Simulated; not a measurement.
**GaN: levels at named points**

How do gap and band edges of GaN move from rung to rung, and at what price?

Computed with an electronic-structure code (DFT PBEsol, scalar-relativistic, plane waves, PAW, unless a step's input says otherwise).

That is the level of the relaxation; later steps name their own.

1 further run of the same task is left out (set aside as unsound or not needed).

**The experiment to reproduce.**

Reference works give room-temperature lattice constants of a = 3.189 Å and c = 5.185 Å [3] and a density of 6.1 g/cm³ [7]. Electron microscopy and diffraction on an epitaxial film on AlN-buffered sapphire gave spacings of 2.59 Å for (0002) and 2.76 Å for (10-10) [14], which match these constants to the precision quoted. The compiled linear expansion coefficients, probably means over a range above room temperature, are 3.17 × 10⁻⁶ /K along c and 5.59 × 10⁻⁶ /K along a [10]; the latter is high against the usual value of roughly 4 × 10⁻⁶ /K. A compiled Poisson's ratio of 0.378 for <0001>, from X-ray measurements of the relative changes of a and c [11], is unusual: the commonly accepted elastic constants give about 0.2 for uniaxial stress along c, and a strain ratio of about 0.5 for biaxial stress in the basal plane. Compiled Raman frequencies at room temperature are 145 (E2 low), 533 (A1 TO), 560 (E1 TO), 567 (E2 high) and 735 cm⁻¹ (A1 LO) [4]; an LO phonon energy of 91.2 meV [10] corresponds to the last of these. The molar specific heat is listed as 38 J/(mol K) at room temperature [5]. Calorimetry on solution-grown single crystals, n-type through oxygen donors, gave a Debye temperature of 863 ± 3 K from a fit between 300 and 1400 K, taken as independent of temperature and with a linear term for thermal expansion [6]. The compiled static dielectric constant is 9.5 perpendicular and 10.4 parallel to c [1], and the high-frequency constant is 5.35 [9].

The compiled band gap is 3.4 eV at 300 K and 3.5 eV at 0 K, and rises with pressure by 4.2 × 10⁻⁶ eV/bar [2]. Even the 0 K gap is lowered by zero-point motion, so a static-lattice gap should be larger. The A, B and C exciton transitions are listed at 3.4751 ± 0.0005, 3.4815 ± 0.001 and 3.493 ± 0.005 eV [4]. The corresponding exciton energies of 20 and 18.5 meV (A and B, photoreflectance) and 22.4 meV (C, photoluminescence) [4] are evidently binding energies; that of A is below the roughly 25 meV now usually accepted. Cyclotron resonance at 6 K gave an electron polaron mass of 0.22 m0 [4], which exceeds the bare band mass. An acoustic deformation potential of 8.54 eV for conduction electrons was deduced, without screening, from low-temperature mobilities of a two-dimensional electron gas [15]. In photoemission from a thick film on c-plane sapphire, Ga 3d and N 1s lie 17.67 and 394.96 eV below the valence-band maximum [8]. An A-plane film on R-plane sapphire, with the band edge extrapolated linearly to 2.06 ± 0.03 eV and Ga 3d at 19.70 eV [13], gives a Ga 3d separation in close agreement. For an unintentionally doped n-type epilayer on sapphire, a photoluminescence activation energy of 0.51 eV was interpreted as the capture barrier for DX-centre formation, with oxygen proposed as the donor [12]. That assignment is doubtful, since oxygen in GaN is known as a shallow donor at ambient pressure.

Sources

[1] a printed reference work, on semiconductor material properties and physical constants tables
[2] a printed reference work, on semiconductor band gaps and basic material parameters
[3] a printed reference work, on crystal structure and properties of common semiconductors
[4] a printed reference work, on lattice and electronic properties of gallium compounds
[5] a printed reference work, on thermal properties of wide bandgap nitride semiconductors
[6] "Heat capacity of $\alpha$-GaN: Isotope Effects" (2005, arXiv:cond-mat/0503522)
[7] a printed reference work, on crystal structures of III-V compound semiconductors
[8] "Valence band offset of β-Ga2O3/wurtzite GaN heterostructure measured by X-ray photoelectron spectroscopy" (2012, doi:10.1186/1556-276X-7-562)
[9] a printed reference work, on basic parameters of gallium nitride semiconductor
[10] a printed reference work, on material properties of III-nitride semiconductors and SiC
[11] a printed reference work, on physical properties of gallium and aluminum nitride
[12] "Metastability from Photoluminescence of n-type GaN" (2004, arXiv:cond-mat/0411224)
[13] "Band offsets of non-polar A-plane GaN/AlN and AlN/GaN heterostructures measured by X-ray photoemission spectroscopy" (2014, doi:10.1186/1556-276X-9-470)
[14] "Study of Edge and Screw Dislocation Density in GaN/Al2O3 Heterostructure" (2019, doi:10.3390/ma12244205)
[15] a printed reference work, on electron transport and Hall analysis of GaN

Compared below:

“Studying electronic properties in GaN without electrical contacts using γ-γ vs e−-γ Perturbed Angular Correlations”, 2019, pmc:6823545 quotes, for a bulk crystal of GaN: band gap 3.503 ± 0.005 eV (direct).

How close the calculation comes is told below.

## (1) The structure to begin with

It takes space group P6_3mc (No. 186, hexagonal). The conventional cell has a = 3.183 Å, b = 3.183 Å, c = 5.185 Å, α = 90.00°, β = 90.00°, γ = 120.00°. Ga (site symmetry 3m) is surrounded by 4 N at 1.95 Å. N (site symmetry 3m) has 4 Ga at 1.95 Å as nearest neighbours.

Coordinates:

```xyz
4
Lattice="3.1826 0.0000 0.0000 -1.5913 2.7562 0.0000 0.0000 0.0000 5.1854" Properties=species:S:1:pos:R:3 pbc="T T T"
Ga    0.0000    1.8375   -0.0042
Ga    1.5913    0.9187    2.5885
N     0.0000    1.8375    1.9487
N     1.5913    0.9187    4.5414
```

This cell was relaxed beforehand with the same method: volume 11.37 Å³/atom, gap on the mesh 1.88 eV.

## (2) Band edges over the whole zone

Input file input.yaml:

```yaml
crystal:
  lattice:
    - [3.1825836054, -2.9e-09, 0.0]
    - [-1.5912918002, 2.7561982534, 0.0]
    - [0.0, 0.0, 5.1854075391]
  atoms:
    - { symbol: Ga, position: [0.3333333333, 0.6666666667, -0.0008062889] }
    - { symbol: Ga, position: [0.6666666667, 0.3333333333, 0.4991937111] }
    - { symbol: "N", position: [0.3333333333, 0.6666666667, 0.3758062889] }
    - { symbol: "N", position: [0.6666666667, 0.3333333333, 0.8758062889] }
basis:
  ecutwfc: 420
kpoints:
  mp_grid: { grid: [12, 12, 6] }
  band_path: { path: [VBM, CBM], npoints: 2 }
hamiltonian:
  xc: pbesol
scf:
  occupations: { method: gaussian, width: 0.02 }
output:
  forces: true
  stress: true
  eigenvalues: true
```

The run is started by

```console
$ dft run input.yaml --threads 2 --pin off --max-ram 5120MiB --backend cpu --events-out ev --progress --plain --runs-dir out
```

What it wrote (excerpt; [...] marks lines left out):

```text
Warning: RAYON_NUM_THREADS=2 ignored (pool sized by the plan → 2); use --threads N
[...]
Pseudopotentials: kind: paw
Pseudopotential: Ga, paw, valence charge 13, recommended cutoff 420 eV (normal), Ga.paw
Pseudopotential: N, paw, valence charge 5, recommended cutoff 420 eV (normal), N.paw
Functional definition: PBEsol
[...]
Crystal: 4 atoms, lattice volume = 45.486 Å³
Basis set: ecut = 420 eV, 893 PW (Γ), exchange–correlation on 48×48×72 points (8 copies of the dense FFT grid, shifted against one another)
Bands: 22, of which v1, the nominal top of the filled ones, is band 18 counted from 1 (17 counted from 0)
Symmetry: 12 space group operations
Space group: P63mc (ITA 186), of the structure as read, at distance tolerance 3.6e-5 Å
k-points: 76 of 864 (time reversal used)
[...]
SCF iter   1: F=—  HF=-8245.714361 eV  |F-HF|=—  |Δ(HF+E_count)|=         —  Δρ=1.27e-2  dr2=7.11e-2  ethr=1.77e-3  ⟨swp⟩=5.3  Hψ=6921  notcnv=0
[...]
SCF iter   7: F=-8245.694145 eV  HF=-8245.694145 eV  |F-HF|=5.22e-9  |Δ(HF+E_count)|=   9.60e-8  Δρ=3.07e-6  dr2=4.36e-9  ethr=2.78e-10  ⟨swp⟩=4.0  Hψ=5878  notcnv=0
[...]
NSCF: frozen V_eff on 28 k-points
NSCF: frozen V_eff on 28 k-points
NSCF: frozen V_eff on 21 k-points
NSCF: frozen V_eff on 3 k-points
NSCF: frozen V_eff on 3 k-points
NSCF: frozen V_eff on 3 k-points
NSCF: frozen V_eff on 3 k-points
NSCF: frozen V_eff on 3 k-points
NSCF: frozen V_eff on 3 k-points
NSCF: frozen V_eff on 3 k-points
SCF converged after 7 iterations
Free energy (F): -8245.694145 eV
[...]
E sigma→0 (E₀):  -8245.694145 eV
Fermi energy:    10.561268 eV
[...]
--- Forces (eV/Å), atoms counted from 1 ---
  atom   1  Ga     0.00000000     0.00000000     0.00002480
  atom   2  Ga    -0.00000000    -0.00000000     0.00002480
  atom   3  N      0.00000000     0.00000000    -0.00002800
  atom   4  N     -0.00000000    -0.00000000    -0.00002800
[...]
--- Stress (GPa, compression-positive) ---
        0.000906       0.000000      -0.000000
        0.000000       0.000906      -0.000000
       -0.000000      -0.000000       0.002887
  P = ⅓ Tr σ = 0.0016 GPa (0.016 kbar)
--- Band table (eV; the first three rows and the last of 76) ---
  k-point 0: bands = ["-6.3866", "-5.4541", "-3.8608", "-3.8453", "-3.8453", "-3.7836", "-3.7836", "-3.5886", "-3.5886", "-3.4888", "-3.4888", "-2.2224", "2.4684", "8.5761", "8.5761", "9.5792", "9.6236", "9.6236", "11.4988", "13.8256", "18.7297", "19.4406"]
[...]
```

Wall time 12 s (2 threads of Intel Xeon at 2.10GHz (Emerald Rapids), shared host); peak memory 0.4 GiB.

## (3) Levels with PBEsol, 250 eV and coarse mesh

Changes to input.yaml since step 2:

```diff
@@ -11,6 +11,14 @@
 basis:
-  ecutwfc: 420
+  ecutwfc: 250
 kpoints:
-  mp_grid: { grid: [12, 12, 6] }
-  band_path: { path: [VBM, CBM], npoints: 2 }
+  mp_grid: { grid: [6, 6, 4] }
+  band_path:
+    path:
+      - [0.0, 0.0, 0.0]
+      - [0.5, 0.0, 0.0]
+      - [0.3333333333, 0.3333333333, 0.0]
+      - [0.0, 0.0, 0.5]
+      - [0.5, 0.0, 0.5]
+      - [0.3333333333, 0.3333333333, 0.5]
+    npoints: 1
 hamiltonian:
@@ -19,2 +27,3 @@
   occupations: { method: gaussian, width: 0.02 }
+  n_extra_bands: 5
 output:
```

The run is started by

```console
$ dft run input.yaml --threads 2 --pin off --max-ram 5120MiB --backend cpu --events-out ev --progress --plain --runs-dir out
```

What it wrote (excerpt; [...] marks lines left out):

```text
Warning: basis.ecutwfc = 250 eV is below the records' recommended 420 eV, and the density's cutoff is lower with it unless basis.ecutrho_ratio is high enough to keep the records' density cutoff: compare with a run at a higher cutoff
Warning: RAYON_NUM_THREADS=2 ignored (pool sized by the plan → 2); use --threads N
scf.n_extra_bands = 5 over 18 filled bands (N_el = 36.0): the run solves 23 bands
[...]
[... 4 set-up lines as earlier in the session ...]
[...]
Crystal: 4 atoms, lattice volume = 45.486 Å³
Basis set: ecut = 250 eV, 391 PW (Γ), exchange–correlation on 36×36×54 points (8 copies of the dense FFT grid, shifted against one another)
Bands: 23, of which v1, the nominal top of the filled ones, is band 18 counted from 1 (17 counted from 0)
[... 2 set-up lines as earlier in the session ...]
k-points: 21 of 144 (time reversal used)
[...]
SCF iter   1: F=—  HF=-8241.568904 eV  |F-HF|=—  |Δ(HF+E_count)|=         —  Δρ=3.88e-2  dr2=3.94e-1  ethr=1.77e-3  ⟨swp⟩=4.9  Hψ=1858  notcnv=0
[...]
SCF iter   7: F=-8241.107866 eV  HF=-8241.107866 eV  |F-HF|=1.21e-8  |Δ(HF+E_count)|=   9.17e-7  Δρ=1.00e-5  dr2=5.21e-8  ethr=2.78e-10  ⟨swp⟩=6.5  Hψ=2120  notcnv=0
[...]
NSCF: frozen V_eff on 6 k-points
SCF converged after 7 iterations
Free energy (F): -8241.107866 eV
[...]
E sigma→0 (E₀):  -8241.107866 eV
Fermi energy:    10.557592 eV
[...]
--- Forces (eV/Å), atoms counted from 1 ---
  atom   1  Ga     0.00000000     0.00000000     0.02460306
  atom   2  Ga    -0.00000000    -0.00000000     0.02460306
  atom   3  N      0.00000000     0.00000000    -0.02461023
  atom   4  N     -0.00000000    -0.00000000    -0.02461023
[...]
--- Stress (GPa, compression-positive) ---
       11.493175       0.000000       0.000000
        0.000000      11.493175      -0.000000
        0.000000      -0.000000      11.276257
  P = ⅓ Tr σ = 11.4209 GPa (114.209 kbar)
--- Band table (eV; the first three rows and the last of 21) ---
[... band rows left out ...]
[...]
```

Run time: 2.4 s. Hardware: 2 threads of Intel Xeon at 2.10GHz (Emerald Rapids), shared host; peak memory 0.31 GiB.

Levels at named points, in eV from the top of the last band filled by count:

```
point  band 16  band 17  band 18  band 19  band 20  band 21
    Γ    -0.02     0.00     0.00     1.49     3.89     8.93
    M    -3.04    -2.51    -1.25     4.70     5.22     5.77
    K    -3.30    -3.30    -3.03     4.81     7.58     7.58
    A    -0.51    -0.51    -0.51     3.90     3.90     8.26
    L    -2.18    -2.10    -2.10     4.05     4.05     7.51
    H    -4.51    -1.64    -1.64     6.10     6.10     7.08
```

## (4) Levels with LDA

Changes to input.yaml since step 3:

```diff
@@ -11,5 +11,5 @@
 basis:
-  ecutwfc: 250
+  ecutwfc: 420
 kpoints:
-  mp_grid: { grid: [6, 6, 4] }
+  mp_grid: { grid: [12, 12, 6] }
   band_path:
@@ -24,3 +24,3 @@
 hamiltonian:
-  xc: pbesol
+  xc: lda
 scf:
```

The run is started by

```console
$ dft run input.yaml --threads 2 --pin off --max-ram 5120MiB --backend cpu --events-out ev --progress --plain --runs-dir out
```

What it wrote:

```text
Warning: RAYON_NUM_THREADS=2 ignored (pool sized by the plan → 2); use --threads N
scf.n_extra_bands = 5 over 18 filled bands (N_el = 36.0): the run solves 23 bands
Engine: dft, x86_64-unknown-linux-gnu
[... 3 set-up lines as earlier in the session ...]
Functional definition: SPW92
  exchange = slater_x
  correlation = pw_c
Crystal: 4 atoms, lattice volume = 45.486 Å³
Basis set: ecut = 420 eV, 893 PW (Γ)
Bands: 23, of which v1, the nominal top of the filled ones, is band 18 counted from 1 (17 counted from 0)
[... 2 set-up lines as earlier in the session ...]
k-points: 76 of 864 (time reversal used)
Non-local potential: Ga, projectors of the file, l = 0: 2, l = 1: 2, l = 2: 3, l = 3: 1
Non-local potential: N, projectors of the file, l = 0: 2, l = 1: 2, l = 2: 1
PAW form: soft (Blöchl's): semilocal exchange-correlation on the pseudo side does not see the compensation charge
PAW frozen core: Ga, regenerated for the run's functional, and the local potential with it (the file was generated under x = pbe(κ = 0.804, μ = 0.2195149727645171), c = pbe(β = 0.06672455060314922))
PAW frozen core: N, regenerated for the run's functional, and the local potential with it (the file was generated under x = pbe(κ = 0.804, μ = 0.2195149727645171), c = pbe(β = 0.06672455060314922))
PAW one-centre angular grid: Ga, 590 points (default); XC on 64 Gauss nodes
PAW one-centre angular grid: N, 110 points (default); XC on 64 Gauss nodes
Initial density: superposition of atomic densities (neutral atoms: chi_scale 0, normalization atom), corrected by the library's trained network
Initial wavefunctions: pseudopotential atomic-orbital guess
Functional: x = slater, c = lda
SCF iter   1: F=—  HF=-8164.190809 eV  |F-HF|=—  |Δ(HF+E_count)|=         —  Δρ=1.36e-2  dr2=8.09e-2  ethr=1.77e-3  ⟨swp⟩=5.3  Hψ=7222  notcnv=0
preconditioner: auto → Resta (q_TF=auto, 2.624 Å⁻¹)  ε∞=4.7  [insulator: Δε(μ)=1.834 eV  Ē_g=17.126 eV  σ=0.020 eV  W_gap=1.00  n_scr=22 (ndim 8)  ℏωp=33.0 eV  f_vac=0.009  D(μ)=0.00/eV (n_scr^D=0)  ε∞_Penn≈4.7]
SCF iter   2: F=—  HF=-8164.168088 eV  |F-HF|=—  |Δ(HF+E_count)|=   2.27e-2  Δρ=3.56e-3  dr2=3.13e-3  ethr=2.25e-4  ⟨swp⟩=2.3  Hψ=3209  notcnv=0  defer=76
SCF iter   3: F=—  HF=-8164.167231 eV  |F-HF|=—  |Δ(HF+E_count)|=   8.57e-4  Δρ=1.63e-3  dr2=5.77e-4  ethr=8.71e-6  ⟨swp⟩=1.1  Hψ=1680  notcnv=0  defer=76
SCF iter   4: F=—  HF=-8164.167034 eV  |F-HF|=—  |Δ(HF+E_count)|=   1.97e-4  Δρ=1.13e-4  dr2=3.31e-6  ethr=1.60e-6  ⟨swp⟩=2.1  Hψ=2776  notcnv=0  defer=76
SCF iter   5: F=—  HF=-8164.167035 eV  |F-HF|=—  |Δ(HF+E_count)|=   1.01e-6  Δρ=1.51e-5  dr2=1.24e-7  ethr=9.20e-9  ⟨swp⟩=1.2  Hψ=1939  notcnv=0  defer=76
SCF iter   6: F=—  HF=-8164.167035 eV  |F-HF|=—  |Δ(HF+E_count)|=   3.79e-8  Δρ=1.40e-5  dr2=6.37e-8  ethr=2.78e-10  ⟨swp⟩=7.6  Hψ=7621  notcnv=0
SCF iter   7: F=-8164.167035 eV  HF=-8164.167035 eV  |F-HF|=1.76e-10  |Δ(HF+E_count)|=   6.55e-8  Δρ=3.05e-6  dr2=3.95e-9  ethr=1.77e-10  ⟨swp⟩=4.0  Hψ=6131  notcnv=0
SCF 1 converged in 7 iterations: F = -8164.167035 eV  dr2 = 3.95e-9
NSCF: frozen V_eff on 6 k-points
SCF converged after 7 iterations
Free energy (F): -8164.167035 eV
Harris-Foulkes:  -8164.167035 eV  (|F-HF|=1.76e-10)
Internal energy: -8164.167035 eV  (E = F + TS)
E sigma→0 (E₀):  -8164.167035 eV
Fermi energy:    10.363355 eV
--- Per-component energies (eV) ---
  E_band       = -22.959131
  E_kinetic    = 493.671605
  E_local      = -3903.988929  (includes V_loc(G=0)·N_el)
  E_nonlocal   = 955.202449
  E_hartree    = 1791.326731
  E_xc         = -255.536557
  E_vxc        = -268.241184  (∫ρ·V_xc dr)
  E_paw        = -4070.298242  (= ΣΔE_a)
  E_vpaw       = -882.259040  (= ΣTr[D̂ρ^β])
  E_aug_tail   = 0.000093  (compensation charges beyond the density's cutoff)
  E_ewald      = -3178.161232
  E_core_change = 3.617048  (= ΣΔE_core)
  E_smearing   = -0.000000  (= −TS)
  E_closure    = -0.000000  (closes the sum)
  Σ components = -8164.167035   (vs F -8164.167035, Δ=0.00e0)
--- Forces (eV/Å), atoms counted from 1 ---
  atom   1  Ga     0.00000000     0.00000000     0.00064146
  atom   2  Ga    -0.00000000    -0.00000000     0.00064146
  atom   3  N      0.00000000     0.00000000    -0.00064018
  atom   4  N     -0.00000000     0.00000000    -0.00064018
  max |Σ_I F_I| component: 2.56e-6 eV/Å
--- Stress (GPa, compression-positive) ---
       -5.484809       0.000000      -0.000000
        0.000000      -5.484809      -0.000000
       -0.000000      -0.000000      -5.330221
  P = ⅓ Tr σ = -5.4333 GPa (-54.333 kbar)
--- Band table (eV; the first three rows and the last of 76) ---
  k-point 0: bands = ["-6.4975", "-5.6361", "-4.1967", "-4.1812", "-4.1812", "-4.1204", "-4.1204", "-3.9290", "-3.9290", "-3.8297", "-3.8297", "-2.4477", "2.2315", "8.3454", "8.3454", "9.3483", "9.3934", "9.3934", "11.3331", "13.5721", "18.4514", "19.1330", "19.1330"]
  k-point 1: bands = ["-6.4157", "-5.6602", "-4.1798", "-4.1798", "-4.1728", "-4.1270", "-4.1270", "-3.9198", "-3.9198", "-3.8341", "-3.8341", "-2.7520", "2.7555", "8.4116", "8.4116", "8.5452", "9.3201", "9.3201", "12.0012", "13.6294", "18.2600", "19.1679", "19.1679"]
  k-point 2: bands = ["-6.2004", "-5.7515", "-4.1738", "-4.1738", "-4.1431", "-4.1431", "-4.0729", "-3.8969", "-3.8969", "-3.8477", "-3.8477", "-3.3393", "3.9967", "7.1037", "8.5967", "8.5967", "9.1208", "9.1208", "12.9760", "13.7290", "17.8582", "18.2629", "19.3214"]
  k-point 75: bands = ["-5.4763", "-5.4763", "-4.0623", "-4.0623", "-4.0464", "-4.0464", "-3.9087", "-3.9087", "-3.8830", "-3.8830", "-1.9595", "-1.9595", "3.1327", "3.1327", "5.1276", "5.1276", "7.8915", "7.8915", "15.7099", "15.7099", "16.5831", "16.5831", "18.3150"]
```

Wall time 9.5 s (2 threads of Intel Xeon at 2.10GHz (Emerald Rapids), shared host); peak memory 0.4 GiB.

Levels at named points, in eV from the top of the last band filled by count:

```csv
point,band 16,band 17,band 18,band 19,band 20,band 21
Γ,-0.05,0.00,0.00,1.94,4.18,9.06
M,-2.78,-2.25,-1.01,4.92,5.50,5.92
K,-3.03,-3.03,-2.77,5.01,7.70,7.70
A,-0.54,-0.54,-0.54,4.21,4.21,8.32
L,-1.97,-1.92,-1.92,4.30,4.30,7.63
H,-4.27,-1.50,-1.50,6.32,6.32,7.19
```

(Part 1 of 2 ends here.)
